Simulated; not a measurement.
## InHO$_{2}$: energy from the work of forces and stress

```
In H O
1.0
     3.27000    0.00000    0.00000
     0.00000    4.56000    0.00000
     0.00000    0.00000    5.26000
In H O
2 2 4
Direct
  0.00000 0.73562 0.00000
  0.50000 0.26438 0.50000
  0.00000 0.78700 0.48000
  0.50000 0.21300 0.98000
  0.00000 0.98200 0.36400
  0.50000 0.01800 0.86400
  0.00000 0.52200 0.63800
  0.50000 0.47800 0.13800
```

Computed with DFT PBE, scalar-relativistic, plane waves, PAW.

Plane waves to 420 eV, a k mesh through Γ of 8×6×6 on the computed 8-atom cell and Gaussian smearing (0.02 eV); no spin polarisation.

At the start the stress (GPa, compression positive, xx yy zz yz xz xy) is 9.51 5.46 7.83 0.00 0.00 0.00 and the forces (eV/Å) are In1 (0.00, -0.17, 0.00); In2 (0.00, 0.17, 0.00); H3 (0.00, 0.37, -0.09); H4 (0.00, -0.37, -0.09); O5 (0.00, -0.72, 0.28); O6 (0.00, 0.72, 0.28); O7 (0.00, 0.28, -0.18); O8 (0.00, -0.28, -0.18). Each variant moves atoms by u and then strains the cell by ε, so an atom ends at (r + u)(1 + ε); shears are tensor components, each standing twice in ε. The starting volume is 78.43 Å³.

Variant 1: no strain, moves (Å) O5 (0.000, 0.000, 0.150). There the stress is 9.74 10.29 9.01 -3.17 0.00 0.00 GPa and the forces (eV/Å) are In1 (0.00, -0.02, 0.01); In2 (0.00, 0.44, 0.35); H3 (0.00, -0.91, 1.07); H4 (0.00, -0.44, -0.17); O5 (0.00, 0.63, -2.06); O6 (0.00, 0.66, 0.79); O7 (0.00, -0.15, 0.13); O8 (0.00, -0.20, -0.12).

Variant 2: strain (xx yy zz yz xz xy, %) 4.44 3.78 -4.89 0.00 0.00 0.00, moves (Å) In1 (0.000, 0.003, 0.064); In2 (0.000, -0.003, 0.064); H3 (0.000, 0.001, -0.020); H4 (0.000, -0.001, -0.020); O5 (0.000, -0.097, -0.068); O6 (0.000, 0.097, -0.068); O7 (0.000, -0.145, 0.024); O8 (0.000, 0.145, 0.024). There the stress is 3.91 3.55 17.96 0.00 0.00 0.00 GPa and the forces (eV/Å) are In1 (0.00, -1.07, -2.24); In2 (0.00, 1.07, -2.24); H3 (0.00, 0.09, 0.02); H4 (0.00, -0.09, 0.02); O5 (0.00, 1.33, 2.00); O6 (0.00, -1.33, 2.00); O7 (0.00, 1.21, 0.22); O8 (0.00, -1.21, 0.22).

Variant 3: no strain, moves (Å) O5 (0.058, 0.284, 0.238). There the stress is 21.15 7.00 9.99 4.57 1.05 1.93 GPa and the forces (eV/Å) are In1 (0.02, 0.05, -0.12); In2 (1.33, 2.22, 1.13); H3 (0.24, 1.28, 0.77); H4 (0.00, -0.51, -0.19); O5 (-1.57, -6.30, -2.14); O6 (0.05, 0.61, 1.23); O7 (-0.11, 2.17, -0.33); O8 (0.04, 0.48, -0.35).

Variant 4: strain (xx yy zz yz xz xy, %) 2.19 -4.02 -3.34 0.00 0.00 -4.00, moves (Å) In1 (-0.016, 0.011, 0.022); In2 (0.016, -0.011, 0.022); H3 (-0.024, 0.022, 0.012); H4 (0.024, -0.022, 0.012); O5 (-0.013, -0.009, -0.036); O6 (0.013, 0.009, -0.036); O7 (0.005, -0.004, 0.003); O8 (-0.005, 0.004, 0.003). There the stress is 14.51 22.72 25.02 0.00 0.00 8.37 GPa and the forces (eV/Å) are In1 (0.56, -0.48, -0.59); In2 (-0.56, 0.48, -0.59); H3 (0.03, -0.48, 0.23); H4 (-0.03, 0.48, 0.23); O5 (-0.22, 0.53, 0.38); O6 (0.22, -0.53, 0.38); O7 (0.75, 0.30, -0.02); O8 (-0.75, -0.30, -0.02).

Task: Estimate each change of free energy from forces and stresses by the trapezoid rule along the path (r + tu)(1 + tε), t from 0 to 1, and compare with the computed change.

Result: The derivative of the energy along the path is −F·u(1 + tε) for the atoms and −V σ(1 + tε)⁻¹ : ε for the cell, with F, σ and V taken at t (σ positive in compression; 1 eV/Å³ = 160.2 GPa). Averaging t = 0 and t = 1 gives, in meV per atom:
```
variant work on atoms work on cell sum computed
      1           16.7           0.0   16.7      17.3
      2           71.5          12.3   83.8      77.8
      3          158.1           0.0  158.1     155.3
      4            6.0          73.5   79.6      75.6
```

The rule is exact for a quadratic energy surface and overshoots a term ct³ by c/2, so the difference between the last two columns measures the net anharmonic part along the path (terms of opposite sign can cancel, and the finite basis adds a little): 2 to 8 % here.

Cost: 5 runs of about 2.4 core-minutes in all, on Arm Neoverse V1 (shared hosts).